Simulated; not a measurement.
**GeAs: a sweep of LAPW's basis error target**

One table from this session's results is given with a row withheld; the runs are named, their logs left out.

Method: DFT, PBE, all-electron LAPW, scalar-relativistic.

2 further runs of the same task are left out: 2 that didn't finish. Runs told in other sessions of the task aren't counted.

### The system as given

It takes space group I4mm (No. 107, tetragonal). Conventional cell: a = 3.715 Å, b = 3.715 Å, c = 5.832 Å, α = 90.00°, β = 90.00°, γ = 90.00°. Around Ge (site symmetry 4mm) lie 5 As at 2.41 to 2.67 Å. Around As (site symmetry 4mm) lie 5 Ge at 2.41 to 2.67 Å.

Coordinates:

```
CELL_PARAMETERS angstrom
-1.85750 1.85750 2.91600
1.85750 -1.85750 2.91600
1.85750 1.85750 -2.91600
ATOMIC_POSITIONS crystal
Ge 0.00000 0.00000 0.00000
As 0.41400 0.41400 0.00000
```

The cell comes from a crystallographic database entry that wasn't checked; take it as a given geometry, which may be far from equilibrium.

Atoms are numbered in the order of the input: Ge1, As2.

The first run:

input.yaml reads:

```yaml
crystal:
  lattice:
    - [-1.8575, 1.8575, 2.916]
    - [1.8575, -1.8575, 2.916]
    - [1.8575, 1.8575, -2.916]
  atoms:
    - { symbol: Ge, position: [0.0, 0.0, 0.0] }
    - { symbol: As, position: [0.414, 0.414, 0.0] }
kpoints:
  mp_grid: { grid: [14, 14, 14] }
scf:
  occupations: { method: fermi_dirac, width: 0.05 }
hamiltonian:
  xc: pbe
  pseudopotentials: { kind: all_electron, lapw: { basis_error: 0.03 } }
output:
  forces: true
  stress: true
  eigenvalues: true
```

Run with:

```console
dft run input.yaml --threads 1 --pin off --max-ram 2048MiB --backend cpu --events-out ev --progress --plain --runs-dir out
```

Steps of the session up to this table: With basis error target 0.03 eV/atom; With basis error target 0.01 eV/atom; With basis error target 0.003 eV/atom; With basis error target 0.0001 eV/atom.

One of the session's tables, all rows but one given; the rest of the session is left out.

```
basis error target (eV/atom)  pressure (GPa)
                        0.03            3.76
                        0.01               ?
                       0.003            3.62
                      0.0001            3.60
```

**Question.** Estimate the row for basis error target (eV/atom) = 0.01.

Worked estimate for «pressure (GPa)». A straight line through the neighbours (0.03, 3.76) and (0.003, 3.62) gives 3.76 + (3.62 − 3.76) × (0.01 − 0.03) / (0.003 − 0.03) = 3.66; a parabola fitted to 3 rows on both sides gives 3.66.

**Answer.** pressure (GPa): 3.65. In «pressure (GPa)» the line misses by +0.01 and the parabola by +0.01.

Energies are those extrapolated to zero smearing.

Run times: 4 timed runs behind this (inputs of 2 atoms) took 66 s to 2.9 min of wall time each, on one thread of AMD EPYC 7R43 (Zen 3). The hosts were shared with other jobs. The program was a development build.
